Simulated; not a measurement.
# KP2Ru2: the effect of target pressure

KP2Ru2:

```
Ru K P
1.0
    -2.01154    2.01154    6.24678
     2.01154   -2.01154    6.24678
     2.01154    2.01154   -6.24678
Ru K P
2 1 2
Direct
  0.25000 0.75000 0.50000
  0.75000 0.25000 0.50000
  0.00000 0.00000 0.00000
  0.66128 0.66128 0.00000
  0.33872 0.33872 0.00000
```

The cell is a database's computed one.

Alike in all runs:

```yaml
Program: an electronic-structure code
Task: relaxation of cell and atoms
Functional: PBE
Potentials_or_basis: built-in PAW
Cutoff: "420 eV (not typed: the program's choice for these potentials)"
k_mesh: 9 × 9 × 9
Occupations: fermi-dirac, width 0.05 eV
Spin: no spin polarisation
```

Each run relaxes the cell or the atoms first.

```csv
target pressure,relaxed volume (Å³/atom)
0 GPa,20.66
2 GPa,19.68
5 GPa,?
10 GPa,16.69
20 GPa,15.05
30 GPa,14.27
```

Q: What does the run with target pressure 5 GPa give?

A: Relaxed volume 18.47 Å³/atom.

Worked out: A parabola through the other rows of the relaxed volume, of slope -0.366 Å³/atom per GPa there, gives 18.54 Å³/atom, against the run's 18.47.

Caveats: the plane-wave basis is chosen anew once the cell has moved, so the energies of steps on either side of that aren't comparable; the volume moved by over 15 % (some runs).

Timing: 6 timed runs behind this (PBE cell relaxation; inputs of 5 atoms) took 49 s to 1.9 min of wall time each (median 57 s), on 2 threads of Arm Neoverse V1. Launch command: `dft run input.yaml --threads 2 --pin off --max-ram 5632MiB --backend cpu --events-out ev --progress --plain --runs-dir out`. The hosts were shared with other jobs. The program was a development build.
